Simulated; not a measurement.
A plane-wave DFT run (scalar-relativistic PAW potentials unless the input names others): input and command.

```yaml
crystal:
  lattice:
    - [0.0, 3.1744890708, 3.2558862265]
    - [3.1744890708, 0.0, 3.2558862265]
    - [3.1744890708, 3.1744890708, 0.0]
  atoms:
    - { symbol: Hg, position: [0.0, 0.0, 0.0] }
    - { symbol: Te, position: [0.75, 0.75, 0.75] }
basis:
  ecutwfc: 420
kpoints:
  mp-grid: { grid: [16, 16, 16] }
hamiltonian:
  xc: pbesol
scf:
  occupations: { method: gaussian, width: 0.15 }
  max_iter: 50
output:
  forces: true
  eigenvalues: true
  stress: true
```

```bash
dft run input.yaml --threads 2 --pin off --max-ram 5120MiB --backend cpu --events-out ev --progress --plain --runs-dir out
```

**Question.** What will the program do with this input?

**Answer.** The program refuses it, because of a misspelt key (the key kpoints.mp_grid typed as mp-grid). With the key spelt rightly it is accepted.

Abridged log:
```
Error: YAML parse error: error: line 12 column 3: unknown field `mp-grid`, expected one of mp_grid, list, band_path, initial_grid, further_shifts
  --> <input>:12:3
   |
10 |   ecutwfc: 420
11 | kpoints:
12 |   mp-grid: { grid: [16, 16, 16] }
   |   ^ unknown field `mp-grid`, expected one of mp_grid, list, band_path, initial_grid, further_shifts
13 | hamiltonian:
14 |   xc: pbesol
   |
```